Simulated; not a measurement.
Theory: DFT PBE, scalar-relativistic, plane waves, PAW. Settings: cutoff 420 eV, Γ-centred meshes spaced at most about 0.3 Å⁻¹ (2π included), Gaussian smearing. No spin polarisation.

All energies are static (0 K, no zero-point motion).

Task: Which of these relaxed structures of LiH3O2 is the lowest in energy?
1.

```xyz
12
Lattice="10.7685 0.0000 0.0000 0.0000 3.3426 0.0000 0.0000 0.0000 3.3165" Properties=species:S:1:pos:R:3 pbc="T T T"
Li    8.0764    1.6713    0.7231
Li    2.6921    1.6713    2.5935
H     2.6921    0.0000    0.0471
H     8.0764    0.0000    3.2695
H     9.8398    0.0000    2.7986
H     6.3129    0.0000    2.7986
H     4.4556    0.0000    0.5179
H     0.9287    0.0000    0.5179
O     6.9103    0.0000    0.2482
O     3.8582    0.0000    3.0684
O     9.2425    0.0000    0.2482
O     1.5260    0.0000    3.0684
```

2.

```xyz
12
Lattice="4.3341 0.0000 0.0000 0.0000 3.2474 0.0000 -2.2728 0.0000 8.8906" Properties=species:S:1:pos:R:3 pbc="T T T"
Li    0.9294    0.8781    5.0413
Li    2.0657    2.3693    0.5960
H     1.8717    2.5011    6.5314
H     3.0081    0.7463    2.0861
H    -0.9904    1.2464    7.5711
H     0.1460    2.0010    3.1258
H     0.0435    2.3293    6.9060
H     1.1799    0.9182    2.4607
O     1.0725    2.5106    5.9674
O     2.2089    0.7368    1.5221
O    -0.7662    2.1935    7.6304
O     0.3702    1.0539    3.1851
```

Result: 2. The other, cell 1, lies 146 meV/atom higher. Forms: cell 2 Pc; cell 1 Pmma. Origin: cell 1, invented; cell 2, invented, then shaken at random and relaxed again. The lowest form computed isn't among them: it has space group C2/m (No. 12), 7.9 Å³/atom, is reached from a cell as deposited in COD and lies 47 meV/atom below the best shown.

Weakly bound directions are ill-defined at this level, which has no dispersion term (Pc, Pmma), and this can change margins and order among such cells. With hydrogen, zero-point motion can shift such differences by 10 meV/atom or more. Cells relaxed within their symmetry can be saddle points. Some types were kept out of the candidates beforehand, so the set may lack a known form.
